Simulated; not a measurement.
# NbRh (Pmma): a series of runs

One crystal, NbRh, is run at these levels: PBE; tasks: relaxation of cell and atoms, relaxation of the atoms.

Program: an electronic-structure code. These are calculated values, not measurements. Logs are shortened: lines on timing, memory, paths and dates and some standing lists are left out, and cuts for length are marked.

## 1. The structure

Symmetry: Pmma, No. 51, orthorhombic system. Conventional cell: a = 4.510 Å, b = 2.813 Å, c = 4.808 Å, α = 90.00°, β = 90.00°, γ = 90.00°. Rh (site symmetry mm2) is surrounded by 8 Nb at 2.74 to 2.83 Å and 4 Rh at 2.80 to 2.81 Å. Nb (site symmetry mm2) is surrounded by 8 Rh at 2.74 to 2.83 Å and 4 Nb at 2.81 to 2.85 Å.

## 2. Relaxation of cell and atoms, PBE, target pressure 30 GPa, at which the enthalpy is minimised

Input file input.yaml:

```yaml
crystal:
  lattice:
    - [4.51, 0.0, 0.0]
    - [0.0, 2.813, 0.0]
    - [0.0, 0.0, 4.808]
  atoms:
    - { symbol: Rh, position: [0.75, 0.5, 0.328] }
    - { symbol: Rh, position: [0.25, 0.5, 0.672] }
    - { symbol: Nb, position: [0.75, 0.0, 0.818] }
    - { symbol: Nb, position: [0.25, 0.0, 0.182] }
hamiltonian:
  xc: pbe
  pseudopotentials: { kind: paw }
kpoints:
  mp_grid: { grid: [5, 7, 5] }
scf:
  occupations: { method: fermi_dirac, width: 0.05 }
output:
  forces: true
  stress: true
  eigenvalues: true
relax:
  f_tol: 0.01
  max_steps: 40
  cell: { stress_tol: 0.05, p_target: 30.0 }
```

Potentials or basis: built-in PAW.

Started as:

```console
> dft run input.yaml --threads 2 --pin off --max-ram 5632MiB --backend cpu --events-out ev --progress --plain --runs-dir out
```

The program printed:

```text
Warning: RAYON_NUM_THREADS=2 ignored (pool sized by the plan → 2); use --threads N
Engine: dft, aarch64-unknown-linux-gnu
Pseudopotentials: kind: paw
Pseudopotential: Rh, paw, valence charge 17, recommended cutoff 420 eV (normal), Rh.paw
Pseudopotential: Nb, paw, valence charge 13, recommended cutoff 420 eV (normal), Nb.paw
Functional definition: PBE
  parameter kappa = 0.804
  parameter beta = 0.06672455060314922
  exchange = pbe_x(kappa = kappa, mu = beta*pi^2/3)
  correlation = pbe_c(beta = beta)
Crystal: 4 atoms, lattice volume = 60.997 Å³
Basis set: ecut = 420 eV, 1183 PW (Γ), exchange–correlation on 64×40×72 points (8 copies of the dense FFT grid, shifted against one another)
Bands: 36, of which v1, the nominal top of the filled ones, is band 30 counted from 1 (29 counted from 0)
Symmetry: 8 space group operations
Space group: Pmma (ITA 51), of the structure as read, at distance tolerance 3.9e-5 Å
k-points: 36 of 175
Non-local potential: Rh, projectors of the file, l = 0: 3, l = 1: 2, l = 2: 2, l = 3: 1
Non-local potential: Nb, projectors of the file, l = 0: 3, l = 1: 2, l = 2: 2, l = 3: 1
PAW form: soft (Blöchl's): semilocal exchange-correlation on the pseudo side does not see the compensation charge
PAW one-centre angular grid: Rh, 590 points (default); XC on 64 Gauss nodes
PAW one-centre angular grid: Nb, 590 points (default); XC on 64 Gauss nodes
Initial density: superposition of atomic densities (neutral atoms: chi_scale 0, normalization atom), corrected by the library's trained network
Initial wavefunctions: pseudopotential atomic-orbital guess
Functional: x = pbe(κ = 0.804, μ = 0.2195149727645171), c = pbe(β = 0.06672455060314922)
SCF iter   1: F=—  HF=-21911.769166 eV  |F-HF|=—  |Δ(HF+E_count)|=         —  Δρ=1.09e-2  dr2=9.78e-2  ethr=1.77e-3  ⟨swp⟩=5.4  Hψ=4254  notcnv=0
preconditioner: auto → Kerker (q_TF=auto, 2.721 Å⁻¹)  [metal: Δε(μ)=0.006 eV  Ē_g=4.698 eV  σ=0.050 eV  W_gap=0.03  n_scr=20 (ndim 8)  ℏωp=25.2 eV  f_vac=0.000  D(μ)=5.22/eV (n_scr^D=68)]
SCF iter   2: F=—  HF=-21911.761486 eV  |F-HF|=—  |Δ(HF+E_count)|=   7.68e-3  Δρ=4.78e-3  dr2=1.78e-2  ethr=1.63e-4  ⟨swp⟩=1.8  Hψ=1652  notcnv=0  defer=2
SCF iter   3: F=—  HF=-21911.759923 eV  |F-HF|=—  |Δ(HF+E_count)|=   1.56e-3  Δρ=1.02e-3  dr2=5.76e-4  ethr=2.97e-5  ⟨swp⟩=1.9  Hψ=1467  notcnv=0  defer=2
SCF iter   4: F=—  HF=-21911.759906 eV  |F-HF|=—  |Δ(HF+E_count)|=   1.61e-5  Δρ=1.79e-4  dr2=1.64e-5  ethr=9.61e-7  ⟨swp⟩=2.1  Hψ=1778  notcnv=0  defer=2
SCF iter   5: F=—  HF=-21911.759930 eV  |F-HF|=—  |Δ(HF+E_count)|=   2.37e-5  Δρ=5.53e-5  dr2=1.43e-6  ethr=2.74e-8  ⟨swp⟩=2.4  Hψ=2166  notcnv=0  defer=2
SCF iter   6: F=—  HF=-21911.759930 eV  |F-HF|=—  |Δ(HF+E_count)|=   1.47e-7  Δρ=1.62e-5  dr2=1.19e-7  ethr=2.39e-9  ⟨swp⟩=2.0  Hψ=1756  notcnv=0  defer=2
SCF iter   7: F=-21911.759930 eV  HF=-21911.759930 eV  |F-HF|=6.42e-9  |Δ(HF+E_count)|=   1.46e-9  Δρ=5.24e-6  dr2=1.13e-8  ethr=1.67e-10  ⟨swp⟩=3.9  Hψ=3734  notcnv=0
SCF 1 converged in 7 iterations: F = -21911.759930 eV  dr2 = 1.13e-8
relax step   1: F+E_penalty+E_count = -21911.75992995 eV  Δ(F+E_penalty+E_count) = +0.000e0 eV  max|allowed force component| = 7.294e-1 eV/Å  Δτ_max = 0.0000 Å  P = +10.266 GPa  Ω = 60.997 Å³  (7 SCF iters, dr2 threshold 1.00e-7 eV, accepted)
Crystal: 4 atoms, lattice volume = 53.858 Å³
Basis set: ecut = 420 eV, 1069 PW (Γ), exchange–correlation on 64×40×72 points (8 copies of the dense FFT grid, shifted against one another)
Initial density: handed on by an earlier stage of this run
Initial wavefunctions: those handed on with the density
iter 1 solved again at ethr=1.50e-3 eV; its pass at ethr=3.10e-3 eV (dr2=9.01e-1 eV) is discarded
SCF iter   1: F=—  HF=-21910.626043 eV  |F-HF|=—  |Δ(HF+E_count)|=         —  Δρ=3.19e-2  dr2=9.04e-1  ethr=1.50e-3  ⟨swp⟩=1.0  Hψ=6746  notcnv=0
[... 43 lines left out ...]
iter 5 did not close the SCF: its close was put off for the readings that it lacked (scf_convergence_deferred on its scf_iter line)
SCF iter   5: F=-21911.373802 eV  HF=-21911.373802 eV  |F-HF|=6.55e-11  |Δ(HF+E_count)|=  6.44e-10  Δρ=7.70e-7  dr2=1.82e-10  ethr=5.10e-12  ⟨swp⟩=2.0  Hψ=1812  notcnv=0
SCF iter   6: F=-21911.373802 eV  HF=-21911.373802 eV  |F-HF|=3.64e-12  |Δ(HF+E_count)|=  1.82e-11  Δρ=1.02e-7  dr2=6.99e-12  ethr=1.00e-12  ⟨swp⟩=1.1  Hψ=3675  notcnv=0
SCF 5 converged in 6 iterations: F = -21911.373802 eV  dr2 = 6.99e-12
relax step   5: F+E_penalty+E_count = -21911.37380221 eV  Δ(F+E_penalty+E_count) = +5.645e-3 eV  max|allowed force component| = 2.379e-3 eV/Å  Δτ_max = 0.0004 Å  P = +29.995 GPa  Ω = 57.227 Å³  energy of the carried Pulay correction = +1.793e-3 eV  (6 SCF iters, dr2 threshold 1.92e-7 eV, accepted)
Basis set: ecut = 420 eV, 1137 PW (Γ), exchange–correlation on 60×40×64 points (8 copies of the dense FFT grid, shifted against one another)
Initial wavefunctions: pseudopotential atomic-orbital guess (no wavefunctions were taken with the density)
iter 1 solved again at ethr=1.31e-7 eV; its pass at ethr=3.10e-3 eV (dr2=7.86e-5 eV) is discarded
SCF iter   1: F=—  HF=-21911.371926 eV  |F-HF|=—  |Δ(HF+E_count)|=         —  Δρ=1.70e-4  dr2=2.53e-6  ethr=1.31e-7  ⟨swp⟩=3.0  Hψ=7389  notcnv=0
SCF iter   2: F=—  HF=-21911.371931 eV  |F-HF|=—  |Δ(HF+E_count)|=   4.62e-6  Δρ=8.74e-5  dr2=6.17e-7  ethr=4.22e-9  ⟨swp⟩=2.4  Hψ=2362  notcnv=0
SCF iter   3: F=—  HF=-21911.371931 eV  |F-HF|=—  |Δ(HF+E_count)|=   4.87e-7  Δρ=8.45e-6  dr2=6.90e-9  ethr=1.03e-9  ⟨swp⟩=2.0  Hψ=2297  notcnv=0
SCF iter   4: F=—  HF=-21911.371931 eV  |F-HF|=—  |Δ(HF+E_count)|=   1.00e-8  Δρ=1.10e-6  dr2=2.37e-10  ethr=1.15e-11  ⟨swp⟩=2.0  Hψ=2386  notcnv=0
iter 5 did not close the SCF: its close was put off for the readings that it lacked (scf_convergence_deferred on its scf_iter line)
SCF iter   5: F=-21911.371931 eV  HF=-21911.371931 eV  |F-HF|=3.64e-12  |Δ(HF+E_count)|=  1.38e-10  Δρ=2.16e-7  dr2=1.39e-11  ethr=1.00e-12  ⟨swp⟩=1.0  Hψ=1296  notcnv=0
SCF iter   6: F=-21911.371931 eV  HF=-21911.371931 eV  |F-HF|=0.00e0  |Δ(HF+E_count)|=  7.28e-12  Δρ=4.77e-8  dr2=9.97e-13  ethr=1.00e-12  ⟨swp⟩=2.9  Hψ=4033  notcnv=0
SCF 6 converged in 6 iterations: F = -21911.371931 eV  dr2 = 9.97e-13
relax step   6: F+E_penalty+E_count = -21911.37193150 eV  Δ(F+E_penalty+E_count) = +1.871e-3 eV  max|allowed force component| = 2.596e-3 eV/Å  Δτ_max = 0.0000 Å  P = +30.003 GPa  Ω = 57.227 Å³  stress off target by 3.94e-2 GPa  SCF on the basis re-selected at this cell (its energy is not comparable with the rows above)  (6 SCF iters)
basis re-selected at this cell: Δ(F+E_penalty+E_count) = +1.871e-3 eV, ΔP = +0.008 GPa vs the last step (what re-selecting the basis moved, of the pressure what is left beyond the Pulay correction that the steps carried, after the strain that the cell walked since its last selection, with what the two solves' SCF thresholds leave and, on support functions, any second-order correction that the steps lacked; it is no measure of the basis error at this ecutwfc). The dense FFT grid was sized anew with the basis: this SCF ran on 30×20×32 points, the steps before it on 32×20×36, so part of this shift can come from that change (see relax.cell in the input reference). This SCF's stress stands 3.94e-2 GPa from its target on what of the cell is left free (relax.cell.stress_tol is 5.00e-2 GPa) and its largest allowed force component is 2.60e-3 eV/Å (relax.f_tol is 1.00e-2 eV/Å): within both
SCF converged after 6 iterations
Free energy (F): -21911.371931 eV
Harris-Foulkes:  -21911.371931 eV  (|F-HF|=0.00e0)
Internal energy: -21911.335348 eV  (E = F + TS)
E sigma→0 (E₀):  -21911.353640 eV
Entropy (-TS):   -0.036583 eV (-9.146 meV/atom)
Fermi energy:    22.589487 eV
--- Per-component energies (eV) ---
  E_band       = -193.040486
  E_kinetic    = 1955.214437
  E_local      = -4494.189113  (includes V_loc(G=0)·N_el)
  E_nonlocal   = 948.464104
  E_hartree    = 1574.915530
  E_xc         = -802.437541
  E_vxc        = -993.240388  (∫ρ·V_xc dr)
  E_paw        = -13321.550600  (= ΣΔE_a)
  E_vpaw       = -759.122386  (= ΣTr[D̂ρ^β])
  E_aug_tail   = 0.001761  (compensation charges beyond the density's cutoff)
  E_ewald      = -7771.753926
  E_smearing   = -0.036583  (= −TS)
  E_closure    = 0.000000  (closes the sum)
  Σ components = -21911.371931   (vs F -21911.371931, Δ=0.00e0)
--- Forces (eV/Å), atoms counted from 1 ---
  atom   1  Rh     0.00000000    -0.00000000     0.00098537
  atom   2  Rh     0.00000000     0.00000000    -0.00098537
  atom   3  Nb     0.00000000    -0.00000000     0.00259581
  atom   4  Nb    -0.00000000     0.00000000    -0.00259581
  max |Σ_I F_I| component: 0.00e0 eV/Å
--- Stress (GPa, compression-positive) ---
       30.010515       0.000000      -0.000000
        0.000000      30.038893      -0.000000
       -0.000000      -0.000000      29.960553
  P = ⅓ Tr σ = 30.0033 GPa (300.033 kbar)
--- Band table (eV; the first three rows and the last of 36) ---
  k-point 0: bands = ["-56.0888", "-56.0668", "-32.1655", "-32.0527", "-24.1151", "-24.0682", "-23.9773", "-23.9617", "-23.8161", "-23.7927", "-8.5385", "-8.4611", "-8.0994", "-7.9916", "-7.5083", "-7.4267", "15.1602", "16.8093", "16.8293", "16.9856", "17.4667", "19.8243", "19.8898", "20.1491", "20.7426", "20.9259", "21.0343", "21.0637", "21.8275", "22.3224", "22.5368", "23.1709", "24.1668", "25.5794", "26.5680", "26.6286"]
  k-point 1: bands = ["-56.0886", "-56.0670", "-32.1666", "-32.0544", "-24.1132", "-24.0624", "-23.9737", "-23.9635", "-23.8156", "-23.7930", "-8.5338", "-8.4614", "-8.1301", "-7.9980", "-7.5100", "-7.4275", "15.5446", "16.9615", "17.0654", "17.2753", "17.5419", "19.7095", "19.9698", "20.3749", "20.6358", "20.7185", "20.9355", "21.0772", "21.6724", "21.9229", "22.1646", "22.8846", "23.3635", "26.1188", "26.1294", "26.4995"]
  k-point 2: bands = ["-56.0883", "-56.0673", "-32.1683", "-32.0570", "-24.1101", "-24.0531", "-23.9680", "-23.9666", "-23.8148", "-23.7936", "-8.5260", "-8.4585", "-8.1831", "-8.0086", "-7.5127", "-7.4288", "16.4718", "17.1714", "17.4439", "17.6702", "18.0389", "19.3156", "19.6673", "20.1519", "20.5843", "20.7229", "20.8560", "20.8726", "21.3168", "21.5242", "21.8855", "22.5776", "23.0225", "24.2902", "25.2910", "25.7567"]
  k-point 35: bands = ["-56.0505", "-56.0441", "-31.9574", "-31.9255", "-24.1406", "-24.1317", "-24.0686", "-24.0543", "-23.9262", "-23.9189", "-8.7731", "-8.7368", "-8.3934", "-8.3657", "-7.8995", "-7.8576", "16.7747", "16.9188", "17.1974", "17.2808", "18.1885", "18.2520", "18.5996", "18.7854", "20.7167", "21.4548", "22.5309", "22.8248", "22.9621", "23.6627", "24.2955", "24.5845", "24.7100", "25.4173", "26.1285", "26.4410"]
--- Relaxed structure (5 steps of the walk, 5 accepted, 1 SCFs on fresh bases) ---
  F+E_penalty+E_count = -21911.37193150 eV   max|allowed force component| = 2.596e-3 eV/Å   (the final SCF, on the basis selected at the relaxed cell)
  cell:  # Å, volume = 57.2273 Å³
    - [4.431757906262591, -1.0646595829504966e-32, -2.206548358446625e-33]
    - [-6.640548573924052e-33, 2.7297824448640506, -7.139277802296169e-18]
    - [-2.3523468974304598e-33, -1.2202505394041947e-17, 4.7304152537533675]
  atoms:
    - { symbol: Rh, position: [0.7500000000000001, 0.5, 0.31541118458557577] }
    - { symbol: Rh, position: [0.25, 0.5, 0.6845888154144244] }
    - { symbol: Nb, position: [0.7500000000000001, -8.549089441715829e-19, 0.8089895828073459] }
    - { symbol: Nb, position: [0.25, 8.5490894417158305e-19, 0.1910104171926543] }
```

Run time: 12 s. Hardware: 2 threads of Arm Neoverse V2, shared host; peak memory 0.35 GiB.

What came out:

```
Free energy                                            : -21911.3719 eV
Relaxed volume                                         : 14.31 Å³/atom
Relaxed cell                                           : a = 4.432 Å, b = 2.730 Å, c = 4.730 Å, α = 90.00°, β = 90.00°, γ = 90.00°
Space group after relaxing (to 0.05 Å)                 : Pmma (No. 51)
Energy change on relaxing (the enthalpy is what falls) : +97.0 meV/atom
Ionic steps                                            : 6
Pressure after relaxing                                : 30.0 GPa
Band gap on the k mesh                                 : none (metal or under the smearing width)
```

Forces in eV/Å, atoms in the order of the input:
```
Rh   0.000  0.000  0.001
Rh   0.000  0.000 -0.001
Nb   0.000  0.000  0.003
Nb   0.000  0.000 -0.003
```

The path:
| step | energy change (eV) | largest force (eV/Å) | volume (Å³) |
| --- | --- | --- | --- |
| 1 | 0.0000 | 0.7294 | 61.00 |
| 2 | 1.2527 | 0.3357 | 53.86 |
| 3 | 0.3147 | 0.0073 | 57.63 |
| 4 | 0.3805 | 0.0068 | 57.26 |
| 5 | 0.3861 | 0.0024 | 57.23 |
| 6 | 0.3880 | 0.0026 | 57.23 |

Final structure:
```
CELL_PARAMETERS angstrom
4.43176 0.00000 0.00000
0.00000 2.72978 0.00000
0.00000 0.00000 4.73042
ATOMIC_POSITIONS crystal
Rh 0.75000 0.50000 0.31541
Rh 0.25000 0.50000 0.68459
Nb 0.75000 0.00000 0.80899
Nb 0.25000 0.00000 0.19101
```

Caveat: the plane-wave basis is chosen anew once the cell has moved, so the energies of steps on either side of that aren't comparable.

## 3. Relaxation of the atoms, PBE

input.yaml, as its differences from that of step 2:

```diff
@@ -24,2 +24 @@
   max_steps: 40
-  cell: { stress_tol: 0.05, p_target: 30.0 }
```

Potentials or basis: built-in PAW.

Started as:

```console
> dft run input.yaml --threads 2 --pin off --max-ram 5632MiB --backend cpu --events-out ev --progress --plain --runs-dir out
```

It took 9.1 s on 2 threads of Arm Neoverse V2, shared host; peak memory 0.35 GiB.

Results (log left out):

- Free energy: -21911.8378 eV
- Energy gained by relaxing: 19.5 meV/atom
- Ionic steps: 5
- Pressure after relaxing: 11.0 GPa
- Band gap on the k mesh: none (metal or under the smearing width)

Stress tensor (GPa, compression positive):
```
11.51  0.00  0.00
 0.00  9.27  0.00
 0.00  0.00 12.23
```

The path:
| step | energy change (eV) | largest force (eV/Å) |
| --- | --- | --- |
| 1 | 0.0000 | 0.7294 |
| 2 | -0.0067 | 0.6697 |
| 3 | -0.0778 | 0.0152 |
| 4 | -0.0778 | 0.0147 |
| 5 | -0.0778 | 0.0013 |

Final structure:
```xyz
4
Lattice="4.5100 0.0000 0.0000 0.0000 2.8130 0.0000 0.0000 0.0000 4.8080" Properties=species:S:1:pos:R:3 pbc="T T T"
Rh    3.3825    1.4065    1.5032
Rh    1.1275    1.4065    3.3048
Nb    3.3825    0.0000    3.8681
Nb    1.1275    0.0000    0.9399
```

Levels at points of the mesh, in eV from the Fermi level:
| k point | band 27 | band 28 | band 29 | band 30 | band 31 | band 32 | band 33 | band 34 |
| --- | --- | --- | --- | --- | --- | --- | --- | --- |
| (0.00, 0.00, 0.00) | -1.59 | -1.37 | -0.57 | -0.13 | -0.06 | 0.60 | 1.40 | 2.80 |

Caveat: the thresholds are loose for stress.
